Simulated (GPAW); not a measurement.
Runs of GPAW 26.7.0 on BAs. Symmetry: F-43m, No. 216, cubic system. Conventional cell: a = 4.777 Å, b = 4.777 Å, c = 4.777 Å, α = 90.00°, β = 90.00°, γ = 90.00°. As (site symmetry -43m) is surrounded by 4 B at 2.07 Å. B (site symmetry -43m) is surrounded by 4 As at 2.07 Å. 

```csv
task,level,potentials or basis,spin,cell,k mesh,smearing,optimizer,fmax,max steps,convergence,eigensolver,gap on the mesh (eV),pressure (GPa),relaxed volume (Å³/atom)
single point,RPBE,"the program's PAW data sets (release 1.2.1) made for this functional, pw",off,as given,10 × 10 × 10,gaussian 0.02 eV,-,-,-,-,-,1.21,6.0,-
relaxation of cell and atoms,RPBE+D4,"the program's PAW data sets (release 1.2.1) made for this functional, pw",off,relaxed,10 × 10 × 10,fermi-dirac 0.05 eV,BFGS,0.01 eV/Å,40,density=1e-05 forces=0.0001,-,1.18,0.0,13.22
relaxation of cell and atoms,BLYP+D3(BJ),"PAW data sets generated in the run's folder for this functional, pw",off,relaxed,10 × 10 × 10,fermi-dirac 0.05 eV,BFGS,0.02 eV/Å,100,density=1e-05 forces=0.0001,davidson,1.41,0.0,13.59
single point,RPBE,"the program's PAW data sets (release 1.2.1) made for this functional, pw",off,as given,10 × 10 × 10,gaussian 0.05 eV,-,-,-,-,-,1.21,6.0,-
band structure,PBEsol,"PAW data sets generated in the run's folder for this functional, pw","SOC, no magnetisation",as given,7 × 7 × 7,fermi-dirac 0.05 eV,-,-,-,-,-,1.03,-0.3,-
relaxation of cell and atoms,BLYP+D4,"PAW data sets generated in the run's folder for this functional, pw",off,relaxed,10 × 10 × 10,fermi-dirac 0.05 eV,BFGS,0.02 eV/Å,60,density=1e-05 forces=0.0001,davidson,1.41,0.0,(a)
relaxation of cell and atoms,BLYP,"PAW data sets generated in the run's folder for this functional, pw",off,relaxed to -1 GPa,10 × 10 × 10,fermi-dirac 0.05 eV,LBFGS,0.02 eV/Å,60,density=1e-05 forces=0.0001,davidson,(b),-1.0,-
relaxation of cell and atoms,PBE,"GPAW PAW data sets (gpaw-data 1.2.1), pw",off,relaxed to 10 GPa,10 × 10 × 10,fermi-dirac 0.05 eV,BFGS,0.05 eV/Å,100,density=1e-05 forces=0.0001,-,1.14,10.2,-
```

Alike in all rows: cutoff (eV) 800.

Task: Fill in the values left out.

Result: (a) 13.55; (b) 1.46.

Caveats: the real-space grid changes only in steps as the cell moves (some runs); spin-orbit coupling was added after a scalar SCF, so levels and gaps hold it while energy, forces, pressure and moments don't (some runs); this program's spin-orbit splittings come out too wide for heavy elements (some runs).

A k mesh can miss the band edges, and rows without SOC leave out spin-orbit coupling on As.

Wall time of the runs with 2 atoms in the input: RPBE single point (2 runs), 8 to 8.2 s each; PBEsol band structure, 16 s; BLYP+D3(BJ) cell relaxation, 19 s; PBE cell relaxation, 21 s; BLYP cell relaxation, 27 s; BLYP+D4 cell relaxation, 38 s; RPBE+D4 cell relaxation, 57 s. They ran on one thread of Intel Xeon 6975P-C (Granite Rapids). Each time covers all that its run computed. The hosts were shared, so the times are rough.
